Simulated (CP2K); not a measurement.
# AlPt (Pm-3m) in CP2K: a series of runs, part 2 of 2

CP2K 2026.2. The steps go on from the part before.

### Step 4. Single point, PBE

alpt_scf.inp reads:

```
&GLOBAL
  PROJECT alpt_scf
  RUN_TYPE ENERGY_FORCE
  PRINT_LEVEL LOW
&END GLOBAL
&FORCE_EVAL
  METHOD QS
  STRESS_TENSOR ANALYTICAL
  &DFT
    BASIS_SET_FILE_NAME BASIS_MOLOPT
    POTENTIAL_FILE_NAME POTENTIAL_UZH
    &MGRID
      CUTOFF 450
      REL_CUTOFF 60
      NGRIDS 4
    &END MGRID
    &QS
      METHOD GPW
      EPS_DEFAULT 1.0E-9
    &END QS
    &KPOINTS
      SCHEME MONKHORST-PACK 9 9 9
      GAMMA_CENTERED T
      SYMMETRY T
      SYMMETRY_BACKEND SPGLIB
    &END KPOINTS
    &SCF
      SCF_GUESS ATOMIC
      EPS_SCF 1.0E-6
      MAX_SCF 100
      ADDED_MOS 13
      CHOLESKY OFF
      EPS_EIGVAL 1.0E-7
      &DIAGONALIZATION ON
        ALGORITHM STANDARD
      &END DIAGONALIZATION
      &MIXING ON
        METHOD BROYDEN_MIXING
        ALPHA 0.4
        BETA 1.5
        NBUFFER 8
      &END MIXING
      &SMEAR ON
        METHOD FERMI_DIRAC
        ELECTRONIC_TEMPERATURE [K] 580.226
      &END SMEAR
    &END SCF
    &XC
      &XC_FUNCTIONAL
        &GGA_X_PBE
        &END GGA_X_PBE
        &GGA_C_PBE
        &END GGA_C_PBE
      &END XC_FUNCTIONAL
    &END XC
    &PRINT
      &KPOINTS ON
      &END KPOINTS
      &MULLIKEN ON
      &END MULLIKEN
      &MO ON
        ENERGIES T
        OCCUPATION_NUMBERS T
        &EACH
          QS_SCF 0
        &END EACH
        ADD_LAST NUMERIC
      &END MO
      &LOWDIN ON
      &END LOWDIN
      &HIRSHFELD ON
        SHAPE_FUNCTION DENSITY
      &END HIRSHFELD
    &END PRINT
  &END DFT
  &SUBSYS
    &CELL
      ABC 3.0915460000 3.0915460000 3.0915460000
      ALPHA_BETA_GAMMA 90.0000000000 90.0000000000 90.0000000000
      PERIODIC XYZ
    &END CELL
    &COORD
      SCALED
      Pt  0.5000000000 0.5000000000 0.5000000000
      Al  0.0000000000 0.0000000000 0.0000000000
    &END COORD
    &KIND Pt
      BASIS_SET DZVP-MOLOPT-SR-GTH-q18
      POTENTIAL GTH-PBE0-q18
    &END KIND
    &KIND Al
      BASIS_SET DZVP-MOLOPT-SR-GTH-q3
      POTENTIAL GTH-PBE0-q3
    &END KIND
    &PRINT
      &ATOMIC_COORDINATES ON
      &END ATOMIC_COORDINATES
      &CELL ON
      &END CELL
      &SYMMETRY ON
      &END SYMMETRY
    &END PRINT
  &END SUBSYS
  &PRINT
    &FORCES ON
    &END FORCES
    &STRESS_TENSOR ON
    &END STRESS_TENSOR
  &END PRINT
&END FORCE_EVAL
```

Potentials or basis: POTENTIAL_UZH Pt GTH-PBE0-q18, Al GTH-PBE0-q3; DZVP-MOLOPT-SR-GTH basis.

Run with:

```bash
$ OMP_NUM_THREADS=1 cp2k.psmp -i alpt_scf.inp -o alpt_scf.out
```

alpt_scf.out:

```text

 CP2K| version string:                                       CP2K version 2026.2
 CP2K| Input file name                                              alpt_scf.inp

 GLOBAL| Force Environment number                                              1
 GLOBAL| Basis set file name                                        BASIS_MOLOPT
 GLOBAL| Potential file name                                       POTENTIAL_UZH
 GLOBAL| MM Potential file name                                     MM_POTENTIAL
 GLOBAL| Coordinate file name                                      __STD_INPUT__
 GLOBAL| Method name                                                        CP2K
 GLOBAL| Project name                                                   alpt_scf
 GLOBAL| Run type                                                   ENERGY_FORCE
 GLOBAL| FFT library                                                       FFTW3
 GLOBAL| Diagonalization library                                       ScaLAPACK
 GLOBAL| Cholesky decomposition library                                ScaLAPACK
 GLOBAL| DGEMM library                                                      BLAS
 GLOBAL| Direct generalized diagonalization requested                          F
 GLOBAL| Matrix multiplication library                                 ScaLAPACK
 GLOBAL| Global print level                                                  LOW
 GLOBAL| Total number of message passing processes                             1
 GLOBAL| Number of threads for this process                                    1
 GLOBAL| CPU model name                                                  UNKNOWN

 CELL| Volume [angstrom^3]:                                            29.547935
 CELL| Vector a [angstrom]:       3.092     0.000     0.000   |a| =     3.091546
 CELL| Vector b [angstrom]:       0.000     3.092     0.000   |b| =     3.091546
 CELL| Vector c [angstrom]:       0.000     0.000     3.092   |c| =     3.091546
 CELL| Angle (b,c), alpha [degree]:                                    90.000000
 CELL| Angle (a,c), beta  [degree]:                                    90.000000
 CELL| Angle (a,b), gamma [degree]:                                    90.000000
 CELL| Numerically orthorhombic:                                             YES
 CELL| Periodicity                                                           XYZ

 CELL_REF| Volume [angstrom^3]:                                        29.547935
 CELL_REF| Vector a [angstrom     3.092     0.000     0.000   |a| =     3.091546
 CELL_REF| Vector b [angstrom     0.000     3.092     0.000   |b| =     3.091546
 CELL_REF| Vector c [angstrom     0.000     0.000     3.092   |c| =     3.091546
 CELL_REF| Angle (b,c), alpha [degree]:                                90.000000
 CELL_REF| Angle (a,c), beta  [degree]:                                90.000000
 CELL_REF| Angle (a,b), gamma [degree]:                                90.000000
 CELL_REF| Numerically orthorhombic:                                         YES
 CELL_REF| Periodicity                                                       XYZ

 GENERATE|  Preliminary Number of Bonds generated:                             0
 GENERATE|  Achieved consistency in connectivity generation.

 *******************************************************************************
 *******************************************************************************
 **            Copyright (C) by CP2K developers group (2000-2026)             **
 *******************************************************************************

 TOTAL NUMBERS AND MAXIMUM NUMBERS

  Total number of            - Atomic kinds:                                   2
                             - Atoms:                                          2
                             - Shell sets:                                     2
                             - Shells:                                        13
                             - Primitive Cartesian functions:                 10
                             - Cartesian basis functions:                     45
[... 103 lines left out ...]
  Step     Update method      Convergence         Total energy    Change
  ------------------------------------------------------------------------------
     1 NoMix/Diag. 0.40E+00     1.47013790      -123.1580254318 -1.23E+02
     2 Broy./Diag. 0.40E+00     0.05811691      -123.9672069868 -8.09E-01
     3 Broy./Diag. 0.40E+00     0.04380726      -123.1483726739  8.19E-01
     4 Broy./Diag. 0.40E+00     0.01145692      -122.6580324211  4.90E-01
     5 Broy./Diag. 0.40E+00     0.00261595      -122.6365885878  2.14E-02
     6 Broy./Diag. 0.40E+00     0.00229370      -122.6455589549 -8.97E-03
     7 Broy./Diag. 0.40E+00     0.00008762      -122.6453235131  2.35E-04
     8 Broy./Diag. 0.40E+00     0.00006271      -122.6433628027  1.96E-03
     9 Broy./Diag. 0.40E+00     0.00000851      -122.6436310600 -2.68E-04
    10 Broy./Diag. 0.40E+00     0.00001107      -122.6436581483 -2.71E-05
    11 Broy./Diag. 0.40E+00     0.00000042      -122.6436450888  1.31E-05

  *** SCF run converged in    11 steps ***

  Electronic density on regular grids:        -20.9999999978        0.0000000022
  Core density on regular grids:               20.9999999812       -0.0000000188
  Total charge density on r-space grids:       -0.0000000166
  Total charge density g-space grids:          -0.0000000166

  Overlap energy of the core charge distribution:               0.00000000000912
  Self energy of the core charge distribution:               -188.15316737112462
  Core Hamiltonian energy:                                     41.73758454831758
  Hartree energy:                                              36.39723292307552
  Exchange-correlation energy:                                -12.62504646303680
  Electronic entropic energy:                                  -0.00024872585365
  Fermi energy:                                                 0.45998619771135

  Total energy:                                              -122.64364508875585
  Total energy (extrapolated to T->0):                       -122.64352072582902

 MO| EIGENVALUES AND OCCUPATION NUMBERS FOR K POINT 1
 MO|
 MO|  Index      Eigenvalue [a.u.]        Eigenvalue [eV]             Occupation
 MO|      1              -3.158351             -85.943098               2.000000
 MO|      2              -1.504444             -40.938015               2.000000
 MO|      3              -1.504439             -40.937861               2.000000
 MO|      4              -1.504439             -40.937861               2.000000
 MO|      5               0.223549               6.083082               2.000000
 MO|      6               0.230496               6.272126               2.000000
[... 406 lines left out ...]
 MO|     23               1.483236              40.360899               0.000000
 MO|     24               1.594248              43.381692               0.000000
 MO| Sum:                                                              22.000000
 MO| E(Fermi):            0.459986 a.u.         12.516861 eV

 [... the levels of further k-points ...]

 !-----------------------------------------------------------------------------!
                     Mulliken Population Analysis

 #  Atom  Element  Kind  Atomic population                           Net charge
       1     Pt       1         19.006644                             -1.006644
       2     Al       2          1.993356                              1.006644
 # Total charge                             21.000000                 -0.000000

 !-----------------------------------------------------------------------------!

 !-----------------------------------------------------------------------------!
                           Hirshfeld Charges

  #Atom  Element  Kind  Ref Charge     Population                    Net charge
      1       Pt     1      18.000         18.007                        -0.007
      2       Al     2       3.000          2.993                         0.007

  Total Charge                                                           -0.000
 !-----------------------------------------------------------------------------!

 LOWDIN POPULATION ANALYSIS

 #  Atom  Element  Kind  Atomic population                           Net charge
       1     Pt       1         18.366929                             -0.366929
       2     Al       2          2.633071                              0.366929
 # Total charge                             21.000000                 -0.000000

 ENERGY| Total FORCE_EVAL ( QS ) energy [hartree]           -122.643644029103285

 FORCES| Atomic forces [hartree/bohr]
 FORCES|   Atom     x               y               z               |f|
 FORCES|      1  8.37503990E-09  8.37689667E-09  8.37492828E-09   1.45070023E-08
 FORCES|      2 -2.87602194E-11 -3.06278692E-11 -2.86349628E-11   5.08446426E-11
 FORCES| Sum     8.34627968E-09  8.34626880E-09  8.34629332E-09
 FORCES| Total atomic force                                       1.44561820E-08

 STRESS| Analytical stress tensor [bar]
 STRESS|                        x                   y                   z
 STRESS|      x       -1.52318938409E+04   4.90667914396E-03   4.90877934373E-03
 STRESS|      y        4.90667914396E-03  -1.52318913474E+04   4.90173891197E-03
 STRESS|      z        4.90877934373E-03   4.90173891197E-03  -1.52318546902E+04
 STRESS| 1/3 Trace                                            -1.52318799595E+04
 STRESS| Determinant                                          -3.53395101464E+12

 STRESS| Eigenvectors and eigenvalues of the analytical stress tensor [bar]
 STRESS|                        1                   2                   3
 STRESS| Eigenvalues  -1.52318976763E+04  -1.52318889124E+04  -1.52318532898E+04
 STRESS|      x           0.798502860860      0.586414755624      0.136054825655
 STRESS|      y          -0.601567107574      0.785774337713      0.143790490911
 STRESS|      z          -0.022587524933     -0.196663226298      0.980210885034
```

Results:

```
Free energy            : -3337.3033 eV
Pressure               : -1.5 GPa
Band gap on the k mesh : none (metal or under the smearing width)
Mulliken charges       : Pt -1.01; Al +1.01 e
Hirshfeld charges      : Pt -0.01; Al +0.01 e
```

Caveat: Mulliken charges move with the basis; the basis of atomic orbitals isn't converged, which shifts pressures, moduli and gaps.

### Step 5. Summary

| potentials or basis | gap on the mesh (eV) | pressure (GPa) |
| --- | --- | --- |
| GTH_POTENTIALS Pt GTH-PBE-q18, Al GTH-BLYP-q3; DZVP-MOLOPT-SR-GTH basis | none | -0.7 |
| POTENTIAL_UZH Pt GTH-SCAN-q18, Al GTH-SCAN-q3; DZVP-MOLOPT-SR-GTH basis | none | -1.4 |
| POTENTIAL_UZH Pt GTH-PBE0-q18, Al GTH-PBE0-q3; DZVP-MOLOPT-SR-GTH basis | none | -1.5 |

Alike in all rows: task single point; level PBE; no spin polarisation; cell as given; k mesh 9 × 9 × 9; smearing fermi-dirac 0.05 eV.

Caveats: the basis of atomic orbitals isn't converged, which shifts pressures, moduli and gaps; the potentials were made for another functional, which shifts forces and pressure (some runs).

Absolute energies hang on the potentials; compare differences alone.
